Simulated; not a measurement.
A crystal relaxed with r2SCAN in a PAW code has space group P-3m1 (No. 164) and a = 8.040 Å, c = 9.937 Å.

```tsv
atom	site	x	y	z
Cs	2d	0.3333	0.6667	0.3371
Cs	1a	0.0000	0.0000	0.0000
Xx	2d	0.3333	0.6667	0.8103
Br	6i	0.1673	0.3345	0.6625
Br	3e	0.5000	0.5000	0.0000
```

With r2SCAN the valence top lies at k = (-0.094, 0.177, 0) and the conduction bottom at Γ, 2.879 eV higher; the smallest vertical gap, at Γ, is 2.885 eV. Least and direct gap differ so little that the kind isn't settled. With HSE06 the valence top lies at k = (-0.094, 0.177, 0) and the conduction bottom at Γ, 3.229 eV higher; the smallest vertical gap, at Γ, is 3.234 eV. Least and direct gap differ so little that the kind isn't settled. Meshes: r2SCAN 6×6×4, HSE06 3×3×2. r2SCAN's ε∞ is 3.7 along all three axes, to this precision.

Q: Which element is Xx?
A. N
B. Bi
C. Sb
D. P

A: B. Xx is Bi: a 14-atom cell of Cs3Bi2Br9 (P-3m1) from a materials database. Cs is surrounded by 12 Br at 3.98–4.08 Å; Cs is surrounded by 12 Br at 4.02–4.08 Å; Bi is surrounded by 6 Br at 2.74–2.99 Å; Br is surrounded by 1 Bi at 2.74 Å and 4 Cs at 3.98–4.08 Å; Br is surrounded by 2 Bi at 2.99 Å and 4 Cs at 4.02–4.08 Å.

Calculated for a static, non-magnetic cell.

Spin-orbit coupling is left out; in compounds of Pb, Bi, Tl or Hg it can lower a gap by up to about 1 eV, split its edges or invert the bands.

Where an edge lies off the special points, it is a point of the mesh or the k point where a search put PBE's edge or least direct gap, reused for the other functionals, whose own edges may lie a little apart.

Coordinates of k points refer to the reciprocal vectors of the primitive cell of the runs.

The meshes of the hybrids are coarse, so their gaps aren't converged to the digits shown.

For a response run the program warns that the ground state's bands aren't all converged, so ε∞ carries an extra error.

Timing: 7 timed runs behind this (inputs of 14 atoms) took 9.8 s to 3.8 min of wall time each (median 29 s), on one NVIDIA H100 GPU, with 2 threads of AMD EPYC 7R13 (Zen 3). Of these: r2SCAN single point, 9.8 s; PBE band structure, 21 s; PBE relaxation, 27 s; r2SCAN relaxation, 29 s; HSE06 single point, 88 s. This isn't a like-for-like benchmark. The hosts were shared, so the times are rough. The program was a development build.
